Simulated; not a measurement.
Random displacements in WN$_{2}$

The calculation used DFT PBEsol, scalar-relativistic, plane waves, PAW. The runs took a 420 eV cutoff, a Γ-centred 6×6×6 mesh and Gaussian smearing (0.05 eV). Spin–orbit coupling is left out, which matters for the heavy elements here. No spin polarisation. Energies are free energies at this smearing, counted from the undisturbed cell; pressure is positive in compression.

The starting cell (as given, not relaxed at this level, and it needn't be the usual structure):

```xyz
9
Lattice="-1.4582 -2.5257 3.9011 2.9164 0.0000 3.9011 -1.4582 2.5257 3.9011" Properties=species:S:1:pos:R:3 pbc="T T T"
W     0.0000   -1.6838    5.8517
W     1.4582    0.8419    5.8517
W    -1.4582    0.8419    5.8517
N     0.0000    0.0000   10.9943
N     0.0000    0.0000    3.1921
N     0.0000    0.0000    7.0932
N     0.0000    0.0000    8.5112
N     0.0000    0.0000    0.7090
N     0.0000    0.0000    4.6101
```

The atoms are displaced (Å, in the unstrained cell):

```csv
atom,ux,uy,uz
W1,0.000,-0.041,-0.020
W2,0.003,0.048,0.032
W3,0.000,0.000,0.026
N4,0.007,0.006,0.009
N5,0.001,-0.011,-0.013
N6,0.000,0.008,-0.007
N7,-0.012,0.002,-0.078
N8,0.021,-0.039,0.012
N9,-0.020,0.027,0.038
```

Strain (Voigt, engineering shear): (-0.0254, -0.0230, -0.0614, 0.0174, 0.0522, 0.0115).

What are the energy change, the stress and the forces?

ΔE = 243.1 meV/atom; stress (xx, yy, zz, yz, xz, xy; compression positive) (37.14, 35.56, 90.48, -6.72, -20.75, -1.92) GPa; gap on the mesh 0.95 eV.
| atom | Fx (eV/Å) | Fy | Fz |
| --- | --- | --- | --- |
| W1 | 0.61 | 2.27 | 0.51 |
| W2 | 0.65 | -1.92 | -2.35 |
| W3 | -1.21 | -0.03 | -1.24 |
| N4 | -1.24 | -0.31 | 0.07 |
| N5 | -1.08 | 0.13 | 1.78 |
| N6 | -0.67 | -0.84 | -3.18 |
| N7 | 1.17 | 0.13 | 5.07 |
| N8 | -0.03 | 1.21 | 0.54 |
| N9 | 1.79 | -0.63 | -1.20 |

Cost: 1 run of about 0.52 core-minutes, on Arm Neoverse V2 (shared hosts).